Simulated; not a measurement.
**SiO₂: from supercell energies to defect levels (Cu on the Si site)**

The calculation used DFT PBE, scalar-relativistic, plane waves, PAW. Run with 420 eV cutoff, 2×2×2 k-mesh, shifted by half a step, Gaussian smearing of 0.01 eV, collinear spin.

Host crystal, relaxed:

```
Si O
1.0
     5.08327    0.00000    0.00000
     0.00000    5.08327    0.00000
     0.00000    0.00000    7.09890
Si O
4 8
Direct
  0.70606 0.70606 0.50000
  0.79394 0.20606 0.75000
  0.20606 0.79394 0.25000
  0.29394 0.29394 0.00000
  0.90639 0.75885 0.32570
  0.09361 0.24115 0.82570
  0.75885 0.90639 0.67430
  0.25885 0.59361 0.07570
  0.24115 0.09361 0.17430
  0.40639 0.74115 0.42430
  0.59361 0.25885 0.92430
  0.74115 0.40639 0.57570
```

The Cu on the Si site was set at (0.706, 0.706, 0.500) of the host cell, in a supercell of 48 sites (734 Å³), relaxed at fixed cell in each charge q. In charges +1, 0, -1 some atom moved by up to 0.6 Å, so the relaxed defect can differ in kind from the start: near the site, 4 O at 1.62 Å became 4 O at 1.83 Å (charge +1); 4 O at 1.83 Å (charge 0); 4 O at 1.87 Å (charge -1). The host's Kohn–Sham gap is 5.51 eV and its static dielectric constant 4.0 (mean). For each charge: the supercell's free energy over the neutral one with q electrons exchanged at the valence band top, F(q) − F(0) + qE_v; the image-charge term; and the term that aligns the potential far from the defect with the host's.

| q | F(q) − F(0) + qE_v (eV) | image charge (eV) | alignment (eV) |
| --- | --- | --- | --- |
| +1 | -0.195 | 0.570 | -0.042 |
| 0 | 0.000 | 0.000 | 0.000 |
| -1 | 1.110 | 0.570 | -0.086 |

Q: Add the terms and find the levels between neighbouring charges, ε(q/q′) = [A(q′) − A(q)]/(q − q′), with and without the two corrections.

A: A(q): 0.333 eV for +1, 0.000 eV for 0, 1.594 eV for -1.
```csv
level,corrected (eV over E_v),uncorrected (eV)
(+1/0),-0.33,0.19
(0/-1),1.59,1.11
```

As a check, a point charge in a simple cubic cell of this volume has q²αe²/(2εL) = 0.559 q² eV (e² = 14.40 eV Å, α = 2.837, L = 9.02 Å); the shape of the real cell and the anisotropy of ε can change it somewhat. The term grows as q², so it pushes donor levels down and acceptor levels up. The program doubts the alignment for q = +1, -1, so levels beside it are uncertain by about that term.

Q: Which of these charges is lowest with the Fermi level at the valence band top, at mid-gap and at the conduction band bottom?

A: The line A(q) + qE_F that lies lowest gives the charge: 0 at E_F = 0.00 eV, -1 at E_F = 2.76 eV, -1 at E_F = 5.51 eV. (+1/0) falls outside this Kohn–Sham gap, so the change of charge isn't reached within it; the real gap is usually wider and may hold a localised level, while a level that comes from a carrier in the host's bands only marks the band edge and moves with it. In charge +1 the extra carrier may sit in the host's bands, sampled away from their edge; a term of -0.33 eV would put the level beside it at that edge (it also undoes corrections that don't apply to a spread carrier) and isn't included above. Charges beyond those computed could lie lower near the band edges.

Q: The neutral defect forms at 10.14 eV with atoms taken from and returned to the elements. What are the formation energies at those three Fermi levels, and what share of sites would hold the defect at 1200 K with E_F at mid-gap, if the host still stood at that temperature?

A: E_f = E_f(0) + A(q) + qE_F = 10.14, 8.97, 6.22 eV. In the dilute limit the share is exp(−E_f/k_BT) = exp(−8.974/0.1034) = 2.0×10⁻³⁸, leaving out degeneracy and vibrational entropy. Both elements stand at their elemental potentials, a limit that the host or competing compounds often put out of reach. The small cell and the narrow Kohn–Sham gap leave errors of tenths of an eV or more, which change the share by orders of magnitude.

Run times: 7 of the runs behind this took 1.4 s to 21 min of wall time each (median 39 s), on 1 to 4 threads of Arm Neoverse V2 or Intel Xeon at 2.5 GHz (Skylake/Cascade Lake), where recorded. Among them: PBE single point, 13 s on 4 threads; PBE relaxation (3 runs), 7.4 to 21 min each on 4 threads. Launch command of the longest: `dft run input.yaml --threads 4 --pin off --max-ram 10240MiB --backend cpu --events-out ev --progress --plain --runs-dir out`. Each time covers all that its run computed. Some machines were shared, and the program was a development build.
